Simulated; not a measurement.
An input and the part of its output that reports the observables at the nuclei.

The cell is a computed structure from the Materials Project (it need not be an observed phase).

```yaml
crystal:
  lattice:
    - [7.319973225, 0.0, 0.0]
    - [-3.6599866125, 6.3392827679, 0.0]
    - [0.0, 0.0, 5.06771]
  atoms:
    - { symbol: Si, position: [0.3928635, 0.3928635, 0.75] }
    - { symbol: Si, position: [0.6071365, 0.0, 0.75] }
    - { symbol: Si, position: [0.0, 0.6071365, 0.75] }
    - { symbol: Si, position: [0.6071365, 0.6071365, 0.25] }
    - { symbol: Si, position: [0.3928635, 0.0, 0.25] }
    - { symbol: Si, position: [0.0, 0.3928635, 0.25] }
    - { symbol: Mo, position: [0.6666666667, 0.3333333333, 0.0] }
    - { symbol: Mo, position: [0.3333333333, 0.6666666667, 0.0] }
    - { symbol: Mo, position: [0.3333333333, 0.6666666667, 0.5] }
    - { symbol: Mo, position: [0.6666666667, 0.3333333333, 0.5] }
    - { symbol: Mo, position: [0.7601955, 0.7601955, 0.75] }
    - { symbol: Mo, position: [0.2398045, 0.0, 0.75] }
    - { symbol: Mo, position: [0.0, 0.2398045, 0.75] }
    - { symbol: Mo, position: [0.2398045, 0.2398045, 0.25] }
    - { symbol: Mo, position: [0.7601955, 0.0, 0.25] }
    - { symbol: Mo, position: [0.0, 0.7601955, 0.25] }
kpoints:
  mp_grid: { grid: [5, 5, 7] }
scf:
  occupations: { method: fermi_dirac, width: 0.05 }
hamiltonian:
  xc: pbe
  pseudopotentials: { kind: paw }
output:
  forces: true
  stress: true
  populations: true
  efg: { quadrupole_moments_barn: { Mo: -0.022 }, contact_densities: true }
  write_density: true
  write_potential: true
  elf: true
  volumetric_format: npy
```

```sh
dft run input.yaml --threads 1 --pin off --max-ram 2560MiB --backend cpu --events-out ev --progress --plain --runs-dir out
```

Of the output, the block on the nuclei alone is shown; the set-up, the SCF iterations, energies, forces and stress are cut. One atom of each set with nearly equal values is shown.

```
--- PAW observables at the nuclei: V_zz in 10²¹ V/m², potentials from the cell's mean, atoms counted from 1 ---
  atom   1  Si V_zz =    +3.556350   η = 0.5823   by run symmetry: allowed
            electrostatic potential = -1370.738459 V   contact ρ = 12809.667686 e/Å³
  atom   7  Mo V_zz =    -5.719550   η = 0.0000   by run symmetry: allowed   C_q = +3.0426 MHz
            electrostatic potential = -6359.645120 V   contact ρ = 595258.515804 e/Å³
  atom  11  Mo V_zz =    -4.760527   η = 0.6282   by run symmetry: allowed   C_q = +2.5324 MHz
            electrostatic potential = -6359.356897 V   contact ρ = 595250.868538 e/Å³
```

Hardware: 1 thread of Arm Neoverse V2 (aarch64; 8 cores open to the job, memory cap 2.5 GiB, no GPU), a shared host with a load of 0.2 a core. Wall time 42 s, CPU time 43 s, peak memory 0.68 GiB.

With no gap above 0.1 eV, as in a metal, the gradients can converge slowly in k. Without spin–orbit coupling (the program notes it for Mo) the gradients can shift by some per cent, and by up to a factor of two, as the program warns.
